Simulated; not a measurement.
# NbMoW (Fmm2): further runs, part 2 of 2

Earlier steps stand in the parts before.

### Step 3. Relaxation of cell and atoms, PBEsol, target pressure 10 GPa, at which the enthalpy is minimised

input.yaml

```yaml
crystal:
  lattice:
    - [0.0, 2.27316204, 6.80817098]
    - [1.60428321, 0.0, 6.80817098]
    - [1.60428321, 2.27316204, 0.0]
  atoms:
    - { symbol: W, position: [0.66307042, 0.66307042, 0.33692958] }
    - { symbol: Mo, position: [0.00325105, 0.00325105, 0.99674895] }
    - { symbol: Nb, position: [0.33367754, 0.33367754, 0.66632246] }
hamiltonian:
  xc: pbesol
  pseudopotentials: { kind: paw }
kpoints:
  mp_grid: { grid: [10, 10, 10] }
scf:
  occupations: { method: fermi_dirac, width: 0.05 }
output:
  forces: true
  stress: true
  eigenvalues: true
relax:
  f_tol: 0.01
  max_steps: 40
  cell: { stress_tol: 0.05, p_target: 10.0 }
```

Potentials or basis: built-in PAW.

Command:

```bash
$ dft run input.yaml --threads 2 --pin off --max-ram 5632MiB --backend cpu --events-out ev --progress --plain --runs-dir out
```

What it wrote:

```text
Warning: RAYON_NUM_THREADS=2 ignored (pool sized by the plan → 2); use --threads N
basis.fft_grid_basis auto: the FFT boxes are laid along the combinations [[1, -1, 0], [0, 1, 0], [0, 0, 1]] of the cell's own vectors, 2.782, 6.995 and 2.782 Å long. The dense box has 20×48×20 points. Along the cell's own vectors, as sized, it would have 48×48×20, 2.40 times as many. basis.fft_grid_basis: typed keeps the cell's own vectors: state it where this run's energies or levels are differenced outside the engine with another run's, or held beside a run that keeps those vectors.
Engine: dft, x86_64-unknown-linux-gnu
Pseudopotentials: kind: paw
Pseudopotential: W, paw, valence charge 14, recommended cutoff 420 eV (normal), W.paw
Pseudopotential: Mo, paw, valence charge 14, recommended cutoff 420 eV (normal), Mo.paw
Pseudopotential: Nb, paw, valence charge 13, recommended cutoff 420 eV (normal), Nb.paw
Functional definition: PBEsol
  exchange = pbesol_x
  correlation = pbesol_c
Crystal: 3 atoms, lattice volume = 49.656 Å³
Basis set: ecut = 420 eV, 965 PW (Γ), FFT grids on a1−a2, a2, a3, exchange–correlation on 40×96×40 points (8 copies of the dense FFT grid, shifted against one another)
Bands: 25, of which v1, the nominal top of the filled ones, is band 21 counted from 1 (20 counted from 0)
Symmetry: 4 space group operations
Space group: Fmm2 (ITA 42), of the structure as read, at distance tolerance 3.7e-5 Å
k-points: 171 of 1000 (time reversal used)
Non-local potential: W, projectors of the file, l = 0: 3, l = 1: 2, l = 2: 2, l = 3: 1
Non-local potential: Mo, projectors of the file, l = 0: 3, l = 1: 2, l = 2: 2, l = 3: 1
Non-local potential: Nb, projectors of the file, l = 0: 3, l = 1: 2, l = 2: 2, l = 3: 1
PAW form: soft (Blöchl's): semilocal exchange-correlation on the pseudo side does not see the compensation charge
PAW frozen core: W, regenerated for the run's functional, and the local potential with it (the file was generated under x = pbe(κ = 0.804, μ = 0.2195149727645171), c = pbe(β = 0.06672455060314922))
PAW frozen core: Mo, regenerated for the run's functional, and the local potential with it (the file was generated under x = pbe(κ = 0.804, μ = 0.2195149727645171), c = pbe(β = 0.06672455060314922))
PAW frozen core: Nb, regenerated for the run's functional, and the local potential with it (the file was generated under x = pbe(κ = 0.804, μ = 0.2195149727645171), c = pbe(β = 0.06672455060314922))
PAW one-centre angular grid: W, 590 points (default); XC on 64 Gauss nodes
PAW one-centre angular grid: Mo, 590 points (default); XC on 64 Gauss nodes
PAW one-centre angular grid: Nb, 590 points (default); XC on 64 Gauss nodes
Initial density: superposition of atomic densities (neutral atoms: chi_scale 0, normalization atom), corrected by the library's trained network
Initial wavefunctions: pseudopotential atomic-orbital guess
Functional: x = pbesol(κ = 0.804, μ = 0.12345679012345678), c = pbesol(β = 0.046)
SCF iter   1: F=—  HF=-19649.681651 eV  |F-HF|=—  |Δ(HF+E_count)|=         —  Δρ=7.96e-3  dr2=1.24e-1  ethr=1.77e-3  ⟨swp⟩=5.1  Hψ=17806  notcnv=0
preconditioner: auto → Kerker (q_TF=auto, 2.643 Å⁻¹)  [metal: Δε(μ)=0.000 eV  Ē_g=4.509 eV  σ=0.050 eV  W_gap=0.00  n_scr=12 (ndim 8)  ℏωp=21.7 eV  f_vac=0.000  D(μ)=1.55/eV (n_scr^D=4)]
SCF iter   2: F=—  HF=-19649.673526 eV  |F-HF|=—  |Δ(HF+E_count)|=   8.13e-3  Δρ=3.88e-3  dr2=3.31e-2  ethr=3.03e-4  ⟨swp⟩=1.0  Hψ=5647  notcnv=0
SCF iter   3: F=—  HF=-19649.670610 eV  |F-HF|=—  |Δ(HF+E_count)|=   2.92e-3  Δρ=5.39e-4  dr2=4.00e-4  ethr=8.07e-5  ⟨swp⟩=1.4  Hψ=4391  notcnv=0  defer=1
SCF iter   4: F=—  HF=-19649.670498 eV  |F-HF|=—  |Δ(HF+E_count)|=   1.13e-4  Δρ=1.16e-4  dr2=3.25e-5  ethr=9.75e-7  ⟨swp⟩=2.2  Hψ=5793  notcnv=0  defer=1
SCF iter   5: F=—  HF=-19649.670498 eV  |F-HF|=—  |Δ(HF+E_count)|=   1.30e-7  Δρ=3.32e-5  dr2=1.07e-6  ethr=7.92e-8  ⟨swp⟩=2.1  Hψ=5136  notcnv=0  defer=8
SCF iter   6: F=-19649.670497 eV  HF=-19649.670498 eV  |F-HF|=6.47e-9  |Δ(HF+E_count)|=   1.35e-7  Δρ=4.77e-6  dr2=1.16e-8  ethr=2.44e-10  ⟨swp⟩=5.8  Hψ=17499  notcnv=0
SCF 1 converged in 6 iterations: F = -19649.670497 eV  dr2 = 1.16e-8
[... 94 lines left out ...]
iter 7 did not close the SCF: its close was put off for the readings that it lacked (scf_convergence_deferred on its scf_iter line)
SCF iter   7: F=-19649.654310 eV  HF=-19649.654310 eV  |F-HF|=0.00e0  |Δ(HF+E_count)|=  7.28e-12  Δρ=1.31e-9  dr2=6.09e-16  ethr=1.00e-12  ⟨swp⟩=1.0  Hψ=4275  notcnv=0
iter 8 did not close the SCF: its close was put off for the readings that it lacked (scf_convergence_deferred on its scf_iter line)
SCF iter   8: F=-19649.654310 eV  HF=-19649.654310 eV  |F-HF|=3.64e-12  |Δ(HF+E_count)|=  3.64e-12  Δρ=2.37e-10  dr2=6.57e-17  ethr=1.00e-12  ⟨swp⟩=1.0  Hψ=4275  notcnv=0
SCF iter   9: F=-19649.654310 eV  HF=-19649.654310 eV  |F-HF|=3.64e-12  |Δ(HF+E_count)|=  3.64e-12  Δρ=5.02e-11  dr2=1.75e-18  ethr=1.00e-12  ⟨swp⟩=2.1  Hψ=10046  notcnv=0
SCF 8 converged in 9 iterations: F = -19649.654310 eV  dr2 = 1.75e-18
relax step   8: F+E_penalty+E_count = -19649.65431012 eV  Δ(F+E_penalty+E_count) = +7.055e-4 eV  max|allowed force component| = 4.222e-3 eV/Å  Δτ_max = 0.0000 Å  P = +9.982 GPa  Ω = 46.513 Å³  stress off target by 3.78e-2 GPa  SCF on the basis re-selected at this cell (its energy is not comparable with the rows above)  (9 SCF iters)
basis re-selected at this cell: Δ(F+E_penalty+E_count) = +7.055e-4 eV, ΔP = +0.001 GPa vs the last step (what re-selecting the basis moved, of the pressure what is left beyond the Pulay correction that the steps carried, after the strain that the cell walked since its last selection, with what the two solves' SCF thresholds leave and, on support functions, any second-order correction that the steps lacked; it is no measure of the basis error at this ecutwfc). This SCF's stress stands 3.78e-2 GPa from its target on what of the cell is left free (relax.cell.stress_tol is 5.00e-2 GPa) and its largest allowed force component is 4.22e-3 eV/Å (relax.f_tol is 1.00e-2 eV/Å): within both
SCF converged after 9 iterations
Free energy (F): -19649.654310 eV
Harris-Foulkes:  -19649.654310 eV  (|F-HF|=3.64e-12)
Internal energy: -19649.643674 eV  (E = F + TS)
E sigma→0 (E₀):  -19649.648992 eV
Entropy (-TS):   -0.010636 eV (-3.545 meV/atom)
Fermi energy:    21.521770 eV
--- Per-component energies (eV) ---
  E_band       = -155.394054
  E_kinetic    = 1294.012348
  E_local      = -1991.255065  (includes V_loc(G=0)·N_el)
  E_nonlocal   = 270.241193
  E_hartree    = 668.562674
  E_xc         = -625.010290
  E_vxc        = -683.475672  (∫ρ·V_xc dr)
  E_paw        = -14598.287581  (= ΣΔE_a)
  E_vpaw       = -382.042187  (= ΣTr[D̂ρ^β])
  E_aug_tail   = -0.000018  (compensation charges beyond the density's cutoff)
  E_ewald      = -4668.526735
  E_core_change = 0.619800  (= ΣΔE_core)
  E_smearing   = -0.010636  (= −TS)
  E_closure    = 0.000000  (closes the sum)
  Σ components = -19649.654310   (vs F -19649.654310, Δ=0.00e0)
--- Forces (eV/Å), atoms counted from 1 ---
  atom   1  W      0.00000000     0.00000000    -0.00422172
  atom   2  Mo     0.00000000     0.00000000     0.00409339
  atom   3  Nb     0.00000000     0.00000000     0.00012832
  max |Σ_I F_I| component: 1.36e-9 eV/Å
--- Stress (GPa, compression-positive) ---
        9.991158       0.000000       0.000000
        0.000000       9.962228       0.000000
        0.000000       0.000000       9.993277
  P = ⅓ Tr σ = 9.9822 GPa (99.822 kbar)
--- Band table (eV; the first three rows and the last of 171) ---
  k-point 0: bands = ["-52.0273", "-39.1391", "-32.6335", "-16.4256", "-15.9132", "-15.6676", "-13.2849", "-12.7870", "-12.5683", "-8.7995", "-8.0654", "-7.7655", "13.5660", "16.2658", "17.1346", "18.6916", "19.3779", "20.7964", "20.8568", "21.0605", "21.0708", "21.4142", "23.4889", "23.6637", "24.0764"]
  k-point 1: bands = ["-52.0201", "-39.1258", "-32.6127", "-16.4121", "-15.9758", "-15.7156", "-13.2691", "-12.8493", "-12.6161", "-8.7840", "-8.1620", "-7.8344", "13.9374", "16.5964", "17.4591", "18.7375", "19.4294", "20.4019", "20.6559", "20.8497", "21.0067", "21.3297", "23.2988", "23.5016", "23.9617"]
  k-point 2: bands = ["-52.0013", "-39.0910", "-32.5579", "-16.3767", "-16.1985", "-15.7744", "-13.2325", "-13.0769", "-12.6689", "-8.7421", "-8.5074", "-7.9071", "14.9086", "17.2753", "17.9926", "18.7802", "19.3757", "19.8152", "20.0929", "20.4854", "20.6285", "22.3307", "23.0573", "23.3238", "23.8511"]
  k-point 170: bands = ["-52.0273", "-39.1391", "-32.6334", "-16.4335", "-15.9133", "-15.6676", "-13.2649", "-12.7865", "-12.5683", "-8.8172", "-8.0662", "-7.7655", "14.1106", "15.8596", "16.5972", "18.4770", "19.9554", "20.4585", "20.6535", "20.8344", "21.5817", "22.7031", "23.0112", "23.5809", "23.6332"]
--- Relaxed structure (7 steps of the walk, 6 accepted, 1 SCFs on fresh bases) ---
  F+E_penalty+E_count = -19649.65431012 eV   max|allowed force component| = 4.222e-3 eV/Å   (the final SCF, on the basis selected at the relaxed cell)
  cell:  # Å, volume = 46.5126 Å³
    - [0.0, 2.2235495509038885, 6.664759927233933]
    - [1.569312679983711, 0.0, 6.664759927233933]
    - [1.569312679983711, 2.2235495509038885, 0.0]
  atoms:
    - { symbol: W, position: [0.6641365773524286, 0.664136577352429, 0.3358634226475712] }
    - { symbol: Mo, position: [0.0020012338696685774, 0.0020012338696686885, 0.9979987661303313] }
    - { symbol: Nb, position: [0.3338611987779025, 0.3338611987779026, 0.6661388012220975] }
```

Wall time 75 s (2 threads of Intel Xeon Platinum 8259CL at 2.50GHz (Skylake/Cascade Lake), shared host); peak memory 0.61 GiB.

Results:

```yaml
Free_energy: -19649.6543 eV
Relaxed_volume: 15.50 Å³/atom
Relaxed_cell: a = 7.026 Å, b = 6.847 Å, c = 2.722 Å, α = 82.41°, β = 75.01°, γ = 22.58°
Space_group_after_relaxing_to_0.05_Å: Fmm2 (No. 42)
Energy_change_on_relaxing_the_enthalpy_is_what_falls: +5.4 meV/atom
Ionic_steps: 7
Pressure_after_relaxing: 10.0 GPa
Largest_force_after_relaxing: 0.004 eV/Å
Band_gap_on_the_k_mesh: none (metal or under the smearing width)
```

Forces on the atoms (eV/Å):
```
W    0.000  0.000 -0.004
Mo   0.000  0.000  0.004
Nb   0.000  0.000  0.000
```

Step by step:
```
step  energy change (eV)  largest force (eV/Å)  volume (Å³)
   1              0.0000                0.1725        49.66
   2             -0.0051                0.0688        46.89
   3              0.0184                0.0103        46.47
   4              0.0158                0.0054        46.51
   5              0.0151                0.0023        46.52
   6              0.0155                0.0043        46.51
   7              0.0162                0.0042        46.51
```

Final structure:
```
W Mo Nb
1.0
     0.00000    2.22355    6.66476
     1.56931    0.00000    6.66476
     1.56931    2.22355    0.00000
W Mo Nb
1 1 1
Direct
  0.66414 0.66414 0.33586
  0.00200 0.00200 0.99800
  0.33386 0.33386 0.66614
```

Caveat: the plane-wave basis is chosen anew once the cell has moved, so the energies of steps on either side of that aren't comparable; the PAW data sets come from PBE, with cores solved anew for the run's functional, which leaves a small shift of forces and pressure.

### Step 4. Relaxation of cell and atoms, PBEsol, target pressure 20 GPa, at which the enthalpy is minimised

input.yaml, as its differences from that of step 3:

```diff
@@ -20,2 +20,6 @@
   eigenvalues: true
+  write_density: true
+  write_potential: true
+  elf: true
+  volumetric_format: npy
 relax:
@@ -23,2 +27,2 @@
   max_steps: 40
-  cell: { stress_tol: 0.05, p_target: 10.0 }
+  cell: { stress_tol: 0.05, p_target: 20.0 }
```

Command:

```bash
$ dft run input.yaml --threads 2 --pin off --max-ram 5632MiB --backend cpu --events-out ev --progress --plain --runs-dir out
```

Wall time 76 s (2 threads of Intel Xeon Platinum 8259CL at 2.50GHz (Skylake/Cascade Lake), shared host); peak memory 0.61 GiB.

Results (log left out):

```
Free energy                                            : -19649.5212 eV
Relaxed volume                                         : 15.03 Å³/atom
Relaxed cell                                           : a = 6.953 Å, b = 6.776 Å, c = 2.693 Å, α = 82.40°, β = 75.02°, γ = 22.58°
Space group after relaxing (to 0.05 Å)                 : Fmm2 (No. 42)
Energy change on relaxing (the enthalpy is what falls) : +49.8 meV/atom
Ionic steps                                            : 8
Pressure after relaxing                                : 20.0 GPa
Band gap on the k mesh                                 : none (metal or under the smearing width)
```

Forces on the atoms (eV/Å):
```
W    0.000  0.000 -0.003
Mo   0.000  0.000  0.003
Nb   0.000  0.000  0.000
```

Step by step:
| step | energy change (eV) | largest force (eV/Å) | volume (Å³) |
| --- | --- | --- | --- |
| 1 | 0.0000 | 0.1725 | 49.66 |
| 2 | 0.5795 | 0.2578 | 42.75 |
| 3 | 0.1086 | 0.0696 | 45.42 |
| 4 | 0.1452 | 0.0260 | 45.10 |
| 5 | 0.1488 | 0.0067 | 45.07 |
| 6 | 0.1494 | 0.0016 | 45.07 |
| 7 | 0.1483 | 0.0030 | 45.08 |
| 8 | 0.1493 | 0.0029 | 45.08 |

Final structure:
```yaml
crystal:
  lattice:
    - [0.00000, 2.20009, 6.59608]
    - [1.55311, 0.00000, 6.59608]
    - [1.55311, 2.20009, 0.00000]
  atoms:
    - { symbol: W, position: [0.66430, 0.66430, 0.33570] }
    - { symbol: Mo, position: [0.00174, 0.00174, 0.99826] }
    - { symbol: Nb, position: [0.33396, 0.33396, 0.66604] }
```

Levels at points of the mesh, in eV from the Fermi level:
```
             k point  band 17  band 18  band 19  band 20  band 21  band 22  band 23  band 24  band 25
  (0.00, 0.00, 0.00)    -2.29    -0.79    -0.73    -0.52    -0.40    -0.09     2.02     2.19     2.62
 (0.00, 0.00, -0.50)    -2.97    -2.42    -0.56    -0.30     1.92     2.23     2.56     2.92     3.56
(0.00, -0.50, -0.50)    -2.15    -1.47    -1.29    -1.25     0.76     1.35     4.88     5.75     5.79
(-0.50, 0.00, -0.50)    -4.14    -3.14     1.85     2.04     2.12     2.31     2.53     3.20     3.70
(-0.50, -0.50, 0.00)    -1.68    -1.15    -0.95    -0.75     0.05     1.17     1.50     2.16     2.20
```

Caveat: the plane-wave basis is chosen anew once the cell has moved, so the energies of steps on either side of that aren't comparable; the PAW data sets come from PBE, with cores solved anew for the run's functional, which leaves a small shift of forces and pressure.

### Step 5. Relaxation of cell and atoms, PBEsol, target pressure 30 GPa, at which the enthalpy is minimised

input.yaml, as its differences from that of step 4:

```diff
@@ -27,2 +27,2 @@
   max_steps: 40
-  cell: { stress_tol: 0.05, p_target: 20.0 }
+  cell: { stress_tol: 0.05, p_target: 30.0 }
```

Command:

```bash
$ dft run input.yaml --threads 2 --pin off --max-ram 5632MiB --backend cpu --events-out ev --progress --plain --runs-dir out
```

It took 76 s on 2 threads of Intel Xeon Platinum 8259CL at 2.50GHz (Skylake/Cascade Lake), shared host; peak memory 0.61 GiB.

It converged, with:

```yaml
Free_energy: -19649.3281 eV
Relaxed_volume: 14.61 Å³/atom
Relaxed_cell: a = 6.888 Å, b = 6.713 Å, c = 2.668 Å, α = 82.40°, β = 75.02°, γ = 22.58°
Space_group_after_relaxing_to_0.05_Å: Fmm2 (No. 42)
Energy_change_on_relaxing_the_enthalpy_is_what_falls: +114.1 meV/atom
Ionic_steps: 8
Pressure_after_relaxing: 30.0 GPa
Band_gap_on_the_k_mesh: none (metal or under the smearing width)
```

The path:
```
step  energy change (eV)  largest force (eV/Å)  volume (Å³)
   1              0.0000                0.1725        49.66
   2              0.5890                0.2687        42.71
   3              0.3036                0.0684        44.04
   4              0.3391                0.0254        43.84
   5              0.3422                0.0046        43.83
   6              0.3416                0.0010        43.83
   7              0.3411                0.0006        43.83
   8              0.3424                0.0005        43.83
```

Final structure:
```
CELL_PARAMETERS angstrom
0.00000 2.17986 6.53404
1.53876 0.00000 6.53404
1.53876 2.17986 0.00000
ATOMIC_POSITIONS crystal
W 0.66442 0.66442 0.33558
Mo 0.00153 0.00153 0.99847
Nb 0.33404 0.33404 0.66596
```

Levels at points of the mesh, in eV from the Fermi level:
```
             k point  band 19  band 20  band 21  band 22  band 23  band 24
  (0.00, 0.00, 0.00)    -0.79    -0.58    -0.35    -0.06     2.06     2.23
 (0.00, 0.00, -0.50)    -0.54    -0.28     1.96     2.36     2.63     2.99
(0.00, -0.50, -0.50)    -1.36    -1.34     0.73     1.36     5.04     5.94
(-0.50, 0.00, -0.50)     1.88     2.09     2.25     2.35     2.59     3.28
(-0.50, -0.50, 0.00)    -1.03    -0.82     0.02     1.16     1.51     2.19
```

Caveat: the plane-wave basis is chosen anew once the cell has moved, so the energies of steps on either side of that aren't comparable; the PAW data sets come from PBE, with cores solved anew for the run's functional, which leaves a small shift of forces and pressure. Spin-orbit coupling is left out, which matters for the levels of W.

### Step 6. Overview

| cell | target pressure (GPa) | gap on the mesh (eV) | pressure (GPa) |
| --- | --- | --- | --- |
| relaxed to 5 GPa | 5 | none | 5.0 |
| relaxed to 10 GPa | 10 | none | 10.0 |
| relaxed to 20 GPa | 20 | none | 20.0 |
| relaxed to 30 GPa | 30 | none | 30.0 |

Alike in all rows: task relaxation of cell and atoms; level PBEsol; potentials or basis built-in PAW; no spin polarisation; k mesh 10 × 10 × 10; cutoff (eV) 420; smearing fermi-dirac 0.05 eV.

Caveats: the plane-wave basis is chosen anew once the cell has moved, so the energies of steps on either side of that aren't comparable; the PAW data sets come from PBE, with cores solved anew for the run's functional, which leaves a small shift of forces and pressure.

Total energies depend on the potentials used, so only differences within one code and one set of settings carry meaning.
